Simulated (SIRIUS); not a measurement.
# HfS (P-6m2) in SIRIUS: reference runs

How does HfS come out in PBEsol? The cell is run as given.

Program: SIRIUS 7.10.0. These are calculated values, not measurements. Logs are shortened: lines on timing, memory, paths and dates and some standing lists are left out, and cuts for length are marked. The log counts tension as positive stress, the text compression.

## Step 1: The crystal as given

The structure is hexagonal, space group P-6m2 (No. 187). The conventional cell has a = 3.385 Å, b = 3.385 Å, c = 3.429 Å, α = 90.00°, β = 90.00°, γ = 120.00°. Around Hf (site symmetry -6m2) lie 6 S at 2.60 Å. S (site symmetry -6m2) has 6 Hf at 2.60 Å as nearest neighbours.

The cell comes from a database or a generator and needn't be the stable form of this composition.

## Step 2: Single point, PBEsol

The input, sirius.json:

```json
{
  "control": {
    "processing_unit": "cpu",
    "verbosity": 2,
    "num_bands_to_print": 16,
    "print_forces": true,
    "print_stress": true
  },
  "parameters": {
    "electronic_structure_method": "pseudopotential",
    "xc_functionals": ["XC_GGA_X_PBE_SOL", "XC_GGA_C_PBE_SOL"],
    "gk_cutoff": 7.7,
    "pw_cutoff": 15.4,
    "ngridk": [9, 9, 8],
    "shiftk": [0, 0, 0],
    "smearing": "fermi_dirac",
    "smearing_width": 0.0018374661,
    "num_bands": 16,
    "num_mag_dims": 0,
    "num_dft_iter": 100,
    "energy_tol": 1e-08,
    "density_tol": 1e-06
  },
  "iterative_solver": {
    "type": "davidson",
    "min_tolerance": 1e-09,
    "tolerance_scale": [0.1, 0.25]
  },
  "mixer": {
    "type": "anderson",
    "beta": 0.7,
    "max_history": 8
  },
  "settings": {
    "tol_ne": 1e-10,
    "pseudo_grid_cutoff": 6.5
  },
  "unit_cell": {
    "lattice_vectors": [
      [6.397093311754, 0.0, 0.0],
      [-3.198546655877, 5.540045318273, 0.0],
      [0.0, 0.0, 6.480316781118]
    ],
    "atom_coordinate_units": "lattice",
    "atom_types": ["Hf", "S"],
    "atom_files": {
      "S": "S.json",
      "Hf": "Hf.json"
    },
    "atoms": {
      "Hf": [
        [0.0, 0.0, 0.0]
      ],
      "S": [
        [0.6666666667, 0.3333333333, 0.5]
      ]
    }
  }
}
```

Potentials or basis: PseudoDojo 0.4.1 PBEsol standard (scalar relativistic).

On the command line:

```sh
> upf_to_json S.upf
> upf_to_json Hf.upf
> OMP_NUM_THREADS=1 sirius.scf --input=sirius.json --output=out.json --task=0
```

What it wrote:

```text
[info] SIRIUS version : 7.10.0
[info] number of MPI ranks           : 1
[info] MPI grid                      : 1 1
[info] maximum number of OMP threads : 1
[fft] FFT context for density and potential
[fft] =====================================
[fft]   comm size                             : 1
[fft]   plane wave cutoff                     : 15.4
[fft]   grid size                             : 36 36 36   total : 46656
[fft]   grid limits                           : -17 18   -17 18   -17 18
[fft]   number of G-vectors within the cutoff : 7120
[fft]   local number of G-vectors             : 7120
[fft]   number of G-shells                    : 766
[fft] FFT context for coarse grid
[fft] =====================================
[fft]   comm size                             : 1
[fft]   plane wave cutoff                     : 15.4
[fft]   grid size                             : 36 36 36   total : 46656
[fft]   grid limits                           : -17 18   -17 18   -17 18
[fft]   number of G-vectors within the cutoff : 7120
[fft]   local number of G-vectors             : 7120
[fft]   number of G-shells                    : 766
[unit cell] lattice vectors
[unit cell]   a1 :       6.3970933118      0.0000000000      0.0000000000
[unit cell]   a2 :      -3.1985466559      5.5400453183      0.0000000000
[unit cell]   a3 :       0.0000000000      0.0000000000      6.4803167811
[unit cell] reciprocal lattice vectors
[unit cell]   b1 :       0.9821937872      0.5670698475     -0.0000000000
[unit cell]   b2 :       0.0000000000      1.1341396949      0.0000000000
[unit cell]   b3 :       0.0000000000     -0.0000000000      0.9695799634
[unit cell] unit cell volume :       229.66363759 [a.u.^3]
[unit cell] 1/sqrt(omega)    :         0.06598632
[unit cell] MT volume        :         0.00000000 ( 0.00%)
[unit cell] IT volume        :       229.66363759 (100.00%)
[unit cell] number of atom types : 2
[unit cell] type id : 0 symbol : Hf mt_radius :  16.550000 num_atoms : 1
[unit cell] type id : 1 symbol :  S mt_radius :  11.450000 num_atoms : 1
[unit cell] total number of atoms : 2
[unit cell] number of symmetry classes : 2
[unit cell] number of PAW atoms : 0
[unit cell] atom id  type id  class id             position                      vector_field
[unit cell] ------------------------------------------------------------------------------------------
[unit cell]      0        0        0      0.00000   0.00000   0.00000      0.00000   0.00000   0.00000
[unit cell]      1        1        1      0.66667   0.33333   0.50000      0.00000   0.00000   0.00000
[unit cell] atom id         position (Cartesian, a.u.)
[unit cell] ---------------------------------------------
[unit cell]      0       0.000000    0.000000    0.000000
[unit cell]      1       3.198547    1.846682    3.240158
[unit cell] class id : 0 atom id : 0
[... 306 lines left out ...]
[find] Energy
[find] --------------------------------------------------------------------------------
[find] valence_eval_sum               :      -4.00048950
[find] <rho|V^{XC}>                   :     -12.29375393
[find] <rho|E^{XC}>                   :     -17.41205463
[find] <mag|B^{XC}>                   :       0.00000000
[find] <rho|V^{H}>                    :      15.93724926
[find] one-electron contribution      :      -7.64398484 (Ha),     -15.28796967 (Ry)
[find] hartree contribution           :       7.96862463
[find] xc contribution                :     -17.41205463
[find] ewald contribution             :     -50.43232227
[find] PAW contribution               :       0.00000000
[find] smearing (-TS)                 :      -0.00003789
[find] SCF correction                 :      -0.00000369
[find] Total energy                   :     -67.51974079 (Ha),    -135.03948159 (Ry)
[find] Free energy (E-TS)             :     -67.51977869 (Ha),    -135.03955737 (Ry)
[find] band gap (eV)                  :       0.00000000
[find] Efermi                         :       0.55272348
[find] iteration : 10, RMS : 9.646924030396e-08, energy difference : -2.938136844932e-09
[find] Hartree energy of density residual : 3.210891174369e-13
[find] bands are converged : true
[find] iterative solver converged : true
[find] converged after 11 SCF iterations!
[find] Charges and magnetic moments
[find] --------------------------------------------------------------------------------
[find] total charge          : 18.000000
[find] Energy
[find] --------------------------------------------------------------------------------
[find] valence_eval_sum               :      -4.00048950
[find] <rho|V^{XC}>                   :     -12.29375393
[find] <rho|E^{XC}>                   :     -17.41205463
[find] <mag|B^{XC}>                   :       0.00000000
[find] <rho|V^{H}>                    :      15.93724926
[find] one-electron contribution      :      -7.64398484 (Ha),     -15.28796967 (Ry)
[find] hartree contribution           :       7.96862463
[find] xc contribution                :     -17.41205463
[find] ewald contribution             :     -50.43232227
[find] PAW contribution               :       0.00000000
[find] smearing (-TS)                 :      -0.00003789
[find] SCF correction                 :      -0.00000369
[find] Total energy                   :     -67.51974079 (Ha),    -135.03948159 (Ry)
[find] Free energy (E-TS)             :     -67.51977869 (Ha),    -135.03955737 (Ry)
[find] band gap (eV)                  :       0.00000000
[find] Efermi                         :       0.55272348
[ground_state] === stress tensor components [kbar] ===
[ground_state] === stress_kin ===
[ground_state] -15944.271489   -0.000000    0.000000
[ground_state]    -0.000000-15944.271489    0.000000
[ground_state]     0.000000    0.000000-15555.769471
[ground_state] === stress_har ===
[ground_state] -3108.962854   -0.000000    0.000000
[ground_state]    -0.000000-3108.962855   -0.000000
[ground_state]     0.000000   -0.000000-3990.264085
[ground_state] === stress_ewald ===
[ground_state] 22587.681833    0.000000   -0.000000
[ground_state]     0.00000022587.681834   -0.000000
[ground_state]    -0.000000   -0.00000019430.856514
[ground_state] === stress_vloc ===
[ground_state]   121.781809    0.000000    0.000000
[ground_state]     0.000000  121.781809    0.000000
[ground_state]     0.000000    0.000000 3781.701302
[ground_state] === stress_xc ===
[ground_state] -6477.341703   -0.000000   -0.000000
[ground_state]    -0.000000-6477.341703   -0.000000
[ground_state]    -0.000000   -0.000000-6477.355419
[ground_state] === stress_core ===
[ground_state] 11454.339637    0.000000    0.000000
[ground_state]     0.00000011454.339637   -0.000000
[ground_state]     0.000000   -0.00000011454.790272
[ground_state] === stress_nonloc ===
[ground_state] -8599.201639   -0.000000   -0.000000
[ground_state]    -0.000000-8599.201640    0.000000
[ground_state]    -0.000000    0.000000-8607.941215
[ground_state] === stress_us_nl ===
[ground_state] -8599.201639   -0.000000   -0.000000
[ground_state]    -0.000000-8599.201640    0.000000
[ground_state]    -0.000000    0.000000-8607.941215
[ground_state] === stress_total ===
[ground_state]    34.025593   -0.000000    0.000000
[ground_state]    -0.000000   34.025593    0.000000
[ground_state]     0.000000    0.000000   36.017899
[ground_state] ==== total Forces in Ha/bohr =====
[ground_state] atom:    0, force:       0.0000000      0.0000000      0.0000000
[ground_state] atom:    1, force:       0.0000000     -0.0000000      0.0000000
[ground_state] ==== ultrasoft contribution from Qij =====
[ground_state] atom:    0, force:       0.0000000      0.0000000      0.0000000
[... 10 lines left out ...]
[ground_state] ==== Ewald forces from ions =====
[ground_state] atom:    0, force:       0.0000000      0.0000000      0.0000000
[ground_state] atom:    1, force:       0.0000000     -0.0000000      0.0000000
[~DFT_ground_state] local op. applied: 26278
[~DFT_ground_state] evp. work count: 6672.15
[~DFT_ground_state] number of iterative solver steps: 2573
```

It took 42 s on 1 thread of Arm Neoverse V1, shared host; peak memory 0.43 GiB.

Results:

```
Free energy            : -1837.3068 eV
Pressure               : -3.5 GPa
Band gap on the k mesh : none (metal or under the smearing width)
```

Stress tensor (GPa, compression positive):
```
-3.40  0.00  0.00
 0.00 -3.40  0.00
 0.00  0.00 -3.60
```

The run has no spin-orbit coupling, so splittings on Hf are missing.
